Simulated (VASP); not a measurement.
The system is BaC2.

```
CELL_PARAMETERS angstrom
-2.20352 2.20352 3.63449
2.20352 -2.20352 3.63449
2.20352 2.20352 -3.63449
ATOMIC_POSITIONS crystal
Ba 0.00000 0.00000 0.00000
C 0.41299 0.41299 0.00000
C 0.58701 0.58701 0.00000
```

The cell comes from a database or a generator and needn't be the stable form of this composition.

Base run:

```yaml
Program: VASP 6.6.1
Functional: LAK
Potentials_or_basis: VASP PAW PBE potentials, release 64 (Ba_sv, C)
Cutoff: 520 eV
k_mesh: 9 × 9 × 9
Occupations: fermi-dirac, width 0.05 eV
Spin: no spin polarisation
```

Its results: band gap on the k mesh 2.04 eV, indirect (least direct gap 2.74 eV).

Question: The run is repeated on the same cell with these changes: functional from LAK to PBE. What comes out?

Answer: Band gap on the k mesh 1.66 eV, indirect (least direct gap 2.38 eV).

LAK gives the wider gap, since meta-GGAs in the generalised Kohn-Sham scheme recover part of the derivative discontinuity.

Caveats: spin-orbit coupling is left out, which moves the levels of the heavy elements.

A k mesh can miss the band edges.

Wall times with 3 atoms in the input: PBE band structure, 95 s; LAK band structure, 6.7 min. They ran on one MPI rank of Intel Xeon 6975P-C (Granite Rapids). Launch command: `mpirun -np 1 vasp_std > vasp.out`. The times give a sense of scale, and aren't a controlled comparison. The hosts were shared with other jobs.
